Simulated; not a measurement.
# What DFT gives for CrO3

```
CELL_PARAMETERS angstrom
2.39450 4.27850 0.00000
2.39450 -4.27850 0.00000
0.00000 0.00000 -5.74300
ATOMIC_POSITIONS crystal
O 0.14200 0.45800 0.75000
O 0.45800 0.14200 0.25000
Cr 0.90000 0.10000 0.75000
Cr 0.10000 0.90000 0.25000
O 0.88300 0.88300 0.00000
O 0.88300 0.88300 0.50000
O 0.65800 0.20800 0.75000
O 0.20800 0.65800 0.25000
```

Level: r2SCAN, collinear spin; 500 eV; 5×5×3 Γ-centred mesh; gaussian occupations (width 0.2574 eV); the program, fixed geometry.

The state carries no moments; the state need not be the lowest.

**Question.** Is there a gap, and of what kind?

**Answer.** The gap is 1.88 eV, indirect or between spins (the least direct gap found is 2.01 eV).

**Question.** Describe some of the short contacts.

**Answer.** O–Cr at 1.52 Å: least valence density 2.33 e/Å³ and ELF 0.43 there. These are pseudo-fields; inside the PAW spheres they differ from the all-electron ones.

**Question.** Is the cell too large or too small?

**Answer.** The pressure is 9.3 GPa (compression positive), so with the atoms held at these fractions the cell would first expand; the forces are large, so a full relaxation may end otherwise. The principal stresses -0.7, 3.7, 25.0 GPa differ, so its shape would change too.

**Question.** Which atom feels the largest force, and which way?

**Answer.** The largest is on O1 (and as large on other atoms): 6.53 eV/Å, components (5.49, 3.52, 0.00). It makes 128° with the line to a nearest neighbour, Cr3 at 1.52 Å.

**Question.** What is the character of the valence top and the conduction bottom?

**Answer.** Within 0.7 eV of the edges, the states project mainly on O p (97 %) below the gap and on Cr d (55 %) and O p (40 %) above it.

**Question.** What is the formation energy?

**Answer.** -1.26 eV an atom against the elements' usual phases (free molecules for gases, crystals otherwise, with no correction for O₂ or N₂), so it is bound against them; other compounds may still compete. Relaxing would lower it.

**Question.** Give the Bader charges.

**Answer.** Bader charges in e: Cr +2.18, O -0.98 to -0.60. In the mean Cr gives up most and O takes most.

Caveats: forces this large suggest misplaced atoms in the database entry; atoms or cell far from equilibrium; wide smearing.

Cost: the run behind this (8 atoms in its input) took 5 min (wall time) on one thread (processor not recorded). The program was a development build.
